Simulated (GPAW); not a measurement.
A run of GPAW 26.7.0 is set up as follows.

run.py

```python
from ase import Atoms
from ase.calculators.mixing import SumCalculator
from ase.eos import EquationOfState
from ase.io import Trajectory
from ase.units import GPa
from dftd3.ase import DFTD3
from gpaw import GPAW, PW

atoms = Atoms(['Cu', 'Cu', 'Cu', 'Cu', 'O', 'O'],
              cell=[[4.26, 0.0, 0.0],
                    [0.0, 4.26, 0.0],
                    [0.0, 0.0, 4.26]],
              scaled_positions=[[0.75, 0.25, 0.75],
                                [0.75, 0.75, 0.25],
                                [0.25, 0.75, 0.75],
                                [0.25, 0.25, 0.25],
                                [0.5, 0.5, 0.5],
                                [0.0, 0.0, 0.0]],
              pbc=True)

traj = Trajectory('eos.traj', 'w')
volumes, energies = [], []
for x in [0.94, 0.96, 0.98, 1.0, 1.02, 1.04, 1.06]:
    a = atoms.copy()
    a.set_cell(atoms.cell * x**(1 / 3), scale_atoms=True)
    calc = GPAW(mode=PW(800),
                xc='revPBE',
                kpts={'size': (5, 5, 5), 'gamma': True},
                occupations={'name': 'fermi-dirac', 'width': 0.05},
                nbands=51,
                convergence={'density': 1e-05, 'energy': 1e-05},
                maxiter=150,
                txt=f'eos-{x:.2f}.txt')
    a.calc = SumCalculator([calc, DFTD3(method='revpbe', damping='d3bj')])
    energies.append(a.get_potential_energy())
    volumes.append(a.get_volume())
    p = -a.get_stress()[:3].mean() / GPa
    calc.write(f'eos-{x:.2f}.gpw')
    traj.write(a)
    print(f'{x:.2f} {volumes[-1]:10.4f} A^3 {energies[-1]:14.6f} eV {p:9.3f} GPa', flush=True)

v0, e0, B = EquationOfState(volumes, energies, eos='birchmurnaghan').fit()
print(f'V0 = {v0:.4f} A^3, E0 = {e0:.6f} eV, B0 = {B / GPa:.2f} GPa')
```

Potentials or basis: the program's PAW data sets (release 1.2.1) made for this functional, pw.

Launch:

```sh
$ OMP_NUM_THREADS=1 python run.py
```

(1) Predict the bulk modulus.

(2) Estimate the equilibrium volume.

(3) Estimate the pressure derivative of the bulk modulus.

## Answers

(1) 118 GPa.

(2) 13.09 Å³/atom.

(3) 4.7.

Caveat: with these Cu and Au data sets, volumes or pressures lay over 1.5 % or 2 GPa off other programs in two to four cells of ten; the run has no spin polarisation.

**The experiment to reproduce.**

From “Phonons, Nature of Bonding and Their Relation to Anomalous Thermal Expansion Behavior of M2O (M=Au, Ag, Cu)”, 2013, arxiv:1311.4701, for a bulk crystal of Cu2O: bulk modulus 112 GPa.

Measured bulk modulus of Cu2O: 112 GPa (quoted in “Phonons, Nature of Bonding and Their Relation to Anomalous Thermal Expansion Behavior of M2O (M=Au, Ag, Cu)”, 2013, arxiv:1311.4701). This calculation gives 118 GPa (+5.6 %). The fit is for a static lattice scaled at fixed shape and fixed fractional positions.

Run time: the revPBE+D3(BJ) equation of state behind this (6 atoms in its input) took 4.8 min (wall time) on one thread of Arm Neoverse V2. The host was shared with other jobs, which can slow a run.
